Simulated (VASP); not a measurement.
Runs of VASP 6.6.1 on BPO4. It takes space group I-4 (No. 82, tetragonal). Conventional cell: a = 4.332 Å, b = 4.332 Å, c = 6.640 Å, α = 90.00°, β = 90.00°, γ = 90.00°. P (site symmetry -4) has 4 O at 1.54 Å as nearest neighbours. Around O (site symmetry 1) lie 1 B at 1.44 Å and 1 P at 1.54 Å. Around B (site symmetry -4) lie 4 O at 1.44 Å. 

| task | potentials or basis | cell | cutoff (eV) | smearing | gap on the mesh (eV) | pressure (GPa) | relaxed volume (Å³/atom) | largest force (eV/Å) |
| --- | --- | --- | --- | --- | --- | --- | --- | --- |
| band structure | VASP PAW PBE potentials, release 64 (P, O_s, B_s) | as given | 400 | fermi-dirac 0.05 eV | (a) | - | - | - |
| single point | VASP PAW PBE potentials, release 64 (P, O, B) | as given | 520 | gaussian 0.015 eV | (b) | (c) | - | 1.42 |
| relaxation of cell and atoms | VASP PAW PBE potentials, release 54 (P, O, B) | relaxed | 580 | fermi-dirac 0.05 eV | 7.28 | 0.0 | 10.98 | 0.01 |
| band structure | VASP PAW PBE potentials, release 64 (P_h, O_h, B_h) | as given | 900 | fermi-dirac 0.05 eV | 7.50 | - | - | - |
| relaxation of cell and atoms | VASP PAW PBE potentials, release 64 (P, O_s, B_s) | relaxed | 480 | fermi-dirac 0.05 eV | 7.19 | 0.0 | 11.15 | - |

Alike in all rows: level PBE; no spin polarisation; k mesh 9 × 9 × 9.

Question: Estimate the missing entries.

Answer: (a) 7.45; (b) 7.48; (c) 7.7.

Caveats: an odd mesh through Γ misses points on the zone boundary, where band edges often lie (some runs); forces of over 1 eV/Å show positions far from the minimum, so gaps and moduli don't describe the material at rest (some runs); the cutoff is under 1.25 times the usual one of these potentials, so pressure, stress and relaxed cells hold a basis-set (Pulay) error (some runs).

Wall-clock times with 6 atoms in the input: PBE single point, 2.1 min; PBE band structure (2 runs), 2 to 9.5 min each; PBE cell relaxation (2 runs), 12 to 20 min each. They ran on one MPI rank of AMD EPYC 9R45 (Zen 5). Launch command: `mpirun -np 1 vasp_std > vasp.out`. The times give a sense of scale, and aren't a controlled comparison. The hosts were shared with other jobs.
